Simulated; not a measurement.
SrLa2S4: do the settings matter for the field gradients?

This input was run with an electronic-structure code:

```yaml
crystal:
  lattice:
    - [-4.4115459318, 4.4115459318, 4.3928185244]
    - [4.4115459318, -4.4115459318, 4.3928185244]
    - [4.4115459318, 4.4115459318, -4.3928185244]
  atoms:
    - { symbol: Sr, position: [0.5, 0.5, 0.0] }
    - { symbol: Sr, position: [0.25, 0.75, 0.5] }
    - { symbol: La, position: [0.00444273, 0.625, 0.87944273] }
    - { symbol: La, position: [0.875, 0.99555727, 0.62055727] }
    - { symbol: La, position: [0.74555727, 0.125, 0.12055727] }
    - { symbol: La, position: [0.375, 0.25444273, 0.37944273] }
    - { symbol: S, position: [0.11788007, 0.36696282, 0.10030284] }
    - { symbol: S, position: [0.76757723, 0.51665998, 0.39969716] }
    - { symbol: S, position: [0.63303718, 0.73334002, 0.75091725] }
    - { symbol: S, position: [0.48334002, 0.88303718, 0.25091725] }
    - { symbol: S, position: [0.26665998, 0.01757723, 0.89969716] }
    - { symbol: S, position: [0.98242277, 0.88211993, 0.24908275] }
    - { symbol: S, position: [0.63211993, 0.23242277, 0.74908275] }
    - { symbol: S, position: [0.11696282, 0.36788007, 0.60030284] }
kpoints:
  mp_grid: { grid: [5, 5, 5] }
scf:
  occupations: { method: fermi_dirac, width: 0.02 }
  n_extra_bands: 32
hamiltonian:
  xc: pbe
  pseudopotentials: { kind: paw, frozen_core: stored }
output:
  forces: true
  stress: true
  populations: true
  efg: { quadrupole_moments_barn: { Sr: 0.305, La: 0.206, S: -0.0694 } }
```

It converged. Of its output the block on the nuclei alone is shown, without the SCF iterations, energies, forces and stress (one atom of each set):

```
--- PAW observables at the nuclei: V_zz in 10²¹ V/m², potentials from the cell's mean, atoms counted from 1 ---
  atom   1  Sr V_zz =    +2.490540   η = 0.0000   by run symmetry: allowed   C_q = +18.3674 MHz
            electrostatic potential = -5510.884318 V   contact ρ = none
  atom   3  La V_zz =    +7.371793   η = 0.5683   by run symmetry: allowed   C_q = +36.7193 MHz
            electrostatic potential = -9873.673277 V   contact ρ = none
  atom   7  S  V_zz =    -1.642004   η = 0.7291   by run symmetry: allowed   C_q = +2.7554 MHz
            electrostatic potential = -1636.970862 V   contact ρ = none
```

(1) Can these gradients be trusted, and how do they compare with a run on standard settings?

Results:

(1) They agree with the standard run. Against the standard input the change is `scf.n_extra_bands`: not typed → 32. A site carries the number of its first atom; V_zz in 10²¹ V/m².

```json
{"site": "Sr", "V_zz standard": "2.49", "η standard": "0.00", "V_zz here": "2.49", "η here": "0.00"}
{"site": "La", "V_zz standard": "7.37", "η standard": "0.57", "V_zz here": "7.37", "η here": "0.57"}
{"site": "S", "V_zz standard": "-1.64", "η standard": "0.73", "V_zz here": "-1.64", "η here": "0.73"}
```

All printed values agree. SCF iterations: 7 and 7.

On the reference run: Without spin–orbit coupling (the program notes it for La and Sr) the gradients can shift by some per cent, and by up to a factor of two, as the program warns.

Run times: of two timed runs behind this (inputs of 14 atoms), the shorter took 49 s of wall time and the longer 51 s, on one thread of Intel Xeon Platinum 8375C (Ice Lake). Launch command: `dft run input.yaml --threads 1 --pin off --max-ram 3072MiB --backend cpu --events-out ev --progress --plain --runs-dir out`. The hosts were shared with other jobs. The program was a development build.
